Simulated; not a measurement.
input.yaml

```yaml
crystal:
  lattice:
    - [3.851, 0.0, 0.0]
    - [0.0, 3.851, 0.0]
    - [0.0, 0.0, 6.861]
  atoms:
    - { symbol: Ca, position: [0.0, 0.5, 0.146] }
    - { symbol: Ca, position: [0.5, 0.0, 0.854] }
    - { symbol: H, position: [0.0, 0.0, 0.0] }
    - { symbol: H, position: [0.5, 0.5, 0.0] }
    - { symbol: Cl, position: [0.0, 0.5, 0.695] }
    - { symbol: Cl, position: [0.5, 0.0, 0.305] }
basis:
  ecutwfc: 420
kpoints:
  mp_grid: { grid: [6, 6, 4] }
hamiltonian:
  xc: pbe
  dispersion: d3bj
scf:
  occupations: { method: gaussian, width: 0.02 }
output:
  forces: true
  stress: true
  eigenvalues: true
  populations: true
  write_density: true
  write_potential: true
  elf: true
  volumetric_format: npy
```

Command:
```bash
dft run input.yaml --threads 1 --pin off --max-ram 2560MiB --backend cpu --events-out ev --progress --plain --runs-dir out
```

Computed with DFT PBE+D3(BJ), scalar-relativistic, plane waves, PAW.

Part of what the program printed, abridged (iterations and final results):

```
SCF iter   1: F=—  HF=-5834.300571 eV  |F-HF|=—  |Δ(HF+E_count)|=         —  Δρ=1.25e-3  dr2=1.04e-3  ethr=1.77e-3  ⟨swp⟩=8.6  Hψ=4116  notcnv=0
SCF iter   2: F=—  HF=-5834.301446 eV  |F-HF|=—  |Δ(HF+E_count)|=   8.75e-4  Δρ=6.54e-4  dr2=5.18e-4  ethr=2.88e-6  ⟨swp⟩=2.4  Hψ=1609  notcnv=0  defer=52
SCF iter   3: F=—  HF=-5834.301600 eV  |F-HF|=—  |Δ(HF+E_count)|=   1.54e-4  Δρ=3.65e-4  dr2=1.41e-4  ethr=1.44e-6  ⟨swp⟩=2.4  Hψ=1189  notcnv=0  defer=52
SCF iter   4: F=—  HF=-5834.301636 eV  |F-HF|=—  |Δ(HF+E_count)|=   3.62e-5  Δρ=1.54e-4  dr2=9.80e-6  ethr=3.92e-7  ⟨swp⟩=2.0  Hψ=904  notcnv=0  defer=52
SCF iter   5: F=—  HF=-5834.301696 eV  |F-HF|=—  |Δ(HF+E_count)|=   5.98e-5  Δρ=3.61e-5  dr2=2.44e-6  ethr=2.72e-8  ⟨swp⟩=2.0  Hψ=1148  notcnv=0  defer=52
SCF iter   6: F=-5834.301696 eV  HF=-5834.301696 eV  |F-HF|=6.28e-8  |Δ(HF+E_count)|=   3.78e-7  Δρ=8.69e-6  dr2=3.44e-8  ethr=2.78e-10  ⟨swp⟩=12.2  Hψ=5139  notcnv=0
SCF 1 converged in 6 iterations: F = -5834.301696 eV  dr2 = 3.44e-8
SCF converged after 6 iterations
Free energy (F): -5834.301696 eV
Harris-Foulkes:  -5834.301696 eV  (|F-HF|=6.28e-8)
Internal energy: -5834.301696 eV  (E = F + TS)
E sigma→0 (E₀):  -5834.301696 eV
Fermi energy:    6.998092 eV
--- Per-component energies (eV) ---
  E_band       = -310.639314
  E_kinetic    = 912.779024
  E_local      = -2056.978172  (includes V_loc(G=0)·N_el)
  E_nonlocal   = 187.011572
  E_hartree    = 693.191059
  E_xc         = -511.168618
  E_vxc        = -615.608432  (∫ρ·V_xc dr)
  E_paw        = -3036.460866  (= ΣΔE_a)
  E_vpaw       = -124.225200  (= ΣTr[D̂ρ^β])
  E_aug_tail   = -0.002450  (compensation charges beyond the density's cutoff)
  E_ewald      = -2021.387961
  E_disp       = -1.285283  (pairwise vdW)
  E_smearing   =  0.000000  (= −TS)
--- Forces (eV/Å), atoms counted from 1 ---
  atom   1  Ca     0.00000000     0.00000000     1.15445666
  atom   2  Ca     0.00000000     0.00000000    -1.15445666
  atom   3  H      0.00000000     0.00000000     0.00000000
  atom   4  H      0.00000000     0.00000000     0.00000000
  atom   5  Cl     0.00000000     0.00000000    -0.43183527
  atom   6  Cl     0.00000000     0.00000000     0.43183527
--- Stress (GPa, compression-positive) ---
        1.063874       0.000000       0.000000
        0.000000       1.063874       0.000000
        0.000000       0.000000       3.807264
  P = ⅓ Tr σ = 1.9783 GPa (19.783 kbar)
--- Band table (eV; the first three rows and the last of 30) ---
  k-point 0: bands = ["-34.0222", "-33.9574", "-15.1978", "-15.0530", "-15.0530", "-15.0122", "-14.8937", "-14.8937", "-9.3738", "-9.0618", "0.5135", "2.7379", "2.8520", "2.8520", "3.1242", "3.1242", "3.4572", "3.9184", "9.3385", "9.7856", "9.7856", "9.9453", "10.5029", "10.6361"]
  k-point 1: bands = ["-34.0222", "-33.9575", "-15.1962", "-15.0529", "-15.0529", "-15.0152", "-14.8938", "-14.8938", "-9.3350", "-9.0963", "0.6161", "2.2040", "2.8259", "2.8259", "3.1503", "3.1503", "3.4607", "4.4473", "9.2494", "9.8132", "9.8132", "9.8983", "10.4694", "10.5132"]
  k-point 2: bands = ["-34.0222", "-33.9575", "-15.1945", "-15.0527", "-15.0527", "-15.0183", "-14.8939", "-14.8939", "-9.2777", "-9.1494", "0.7682", "1.7780", "2.8035", "2.8035", "3.1726", "3.1726", "3.4643", "4.8278", "9.1684", "9.6468", "9.8416", "9.8416", "10.5238", "10.9952"]
  k-point 29: bands = ["-33.9750", "-33.9750", "-15.2281", "-15.2281", "-15.0656", "-15.0656", "-14.9494", "-14.9494", "-8.9847", "-8.9847", "1.6867", "1.6867", "1.9608", "1.9608", "2.4437", "2.4437", "3.8126", "3.8126", "10.2528", "10.2528", "11.3569", "11.3569", "12.0370", "12.0370"]
--- Löwdin populations: 6 sites ---
  site symbol q [e]
     0     Ca      8.3540
     1     Ca      8.3540
     2      H      1.6942
     3      H      1.6942
     4     Cl      7.6914
     5     Cl      7.6914
  spilling = 0.014472 (of n_electrons = 36.000000)
```

The calculation finished and met its thresholds.

It took 3.7 s on 1 thread of Intel(R) Xeon(R) Platinum 8488C (Sapphire Rapids) (shared host), peak memory 0.47 GiB.